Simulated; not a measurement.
Crystal: LaN.

```xyz
4
Lattice="4.4585 0.0000 0.0000 0.0000 4.4585 0.0000 0.0000 0.0000 3.7561" Properties=species:S:1:pos:R:3 pbc="T T T"
La    0.0000    2.2292    2.7739
La    2.2292    0.0000    0.9822
N     0.0000    0.0000    0.0000
N     2.2292    2.2292    0.0000
```

The cell comes from a database or a generator and needn't be the stable form of this composition.

Base run:

```yaml
Program: an electronic-structure code
Functional: r2SCAN
Potentials_or_basis: all-electron LAPW, scalar-relativistic
Cutoff: 232 eV (chosen from the basis error)
Basis_error_allowed: 0.002 eV/atom
k_mesh: 6 × 6 × 7
Occupations: fermi-dirac, width 0.05 eV
Spin: no spin polarisation
```

Its results: band gap on the k mesh 2.01 eV, indirect (least direct gap 2.29 eV); pressure -0.9 GPa; largest force 0.025 eV/Å.

Q: The run is repeated on the same cell with these changes: functional from r2SCAN to PBEsol. What comes out?

A: Band gap on the k mesh 1.63 eV, indirect (least direct gap 1.90 eV); pressure -4.1 GPa; largest force 0.143 eV/Å.

r2SCAN gives the wider gap, since meta-GGAs in the generalised Kohn-Sham scheme recover part of the derivative discontinuity.

Caveats: spin-orbit coupling is left out, which moves the levels of the heavy elements.

Wall time of the runs with 4 atoms in the input: PBEsol band structure, 12 s; r2SCAN band structure, 13 s. They ran on 4 threads of AMD EPYC 7B13 (Zen 3). Launch command: `dft run input.yaml --threads 4 --pin off --max-ram 12288MiB --backend cpu --events-out ev --progress --plain --runs-dir out`. This isn't a like-for-like benchmark. The hosts were shared, and the program was a development build.
